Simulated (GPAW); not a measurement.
The system is GaAs.

```
As Ga
1.0
     3.99359    0.00000    0.00000
    -1.99680    3.45855    0.00000
     0.00000    0.00000    6.58611
As Ga
2 2
Direct
  0.66667 0.33333 0.87402
  0.33333 0.66667 0.37402
  0.66667 0.33333 0.49998
  0.33333 0.66667 0.99998
```

Measurements of this composition are mostly on another form, of space group No. 216.

| Property | Result |
| --- | --- |
| Program | GPAW 26.7.0 |
| Task | single point |
| Functional | PBE |
| Potentials or basis | GPAW PAW data sets (gpaw-data 1.2.1) |
| Cutoff | 600 eV |
| Basis | pw |
| k mesh | 8 × 8 × 4 |
| Occupations | fermi-dirac, width 0.05 eV |
| Spin | no spin polarisation |

On this cell: pressure 3.8 GPa; largest force 0.021 eV/Å; band gap on the k mesh 0.54 eV, direct.

The same run follows on a disturbed copy (atoms moved at random, drawn with an rms of 0.05 Å):

```
As Ga
1.0
     3.99359    0.00000    0.00000
    -1.99680    3.45855    0.00000
     0.00000    0.00000    6.58611
As Ga
2 2
Direct
  0.66864 0.34380 0.87142
  0.31876 0.66348 0.37364
  0.67061 0.33111 0.49952
  0.33637 0.66425 0.00664
```

What changes?

The energy moves by +13.8 meV/atom; pressure 3.9 GPa; largest force 0.763 eV/Å; band gap on the k mesh 0.39 eV, direct.

Forces in eV/Å, atoms in the order of the input:
```
As   0.306 -0.397  0.311
As   0.725  0.095  0.217
Ga  -0.712 -0.070  0.056
Ga  -0.319  0.372 -0.584
```

Stress tensor (GPa, compression positive):
```
 4.12  0.64 -1.09
 0.64  2.80  0.31
-1.09  0.31  4.75
```

A k mesh can miss the band edges.

Timing: of two timed runs behind this (PBE single point; inputs of 4 atoms), the shorter took 37 s of wall time and the longer 2.1 min, on one thread of Arm Neoverse V1. The hosts were shared, so the times are rough.
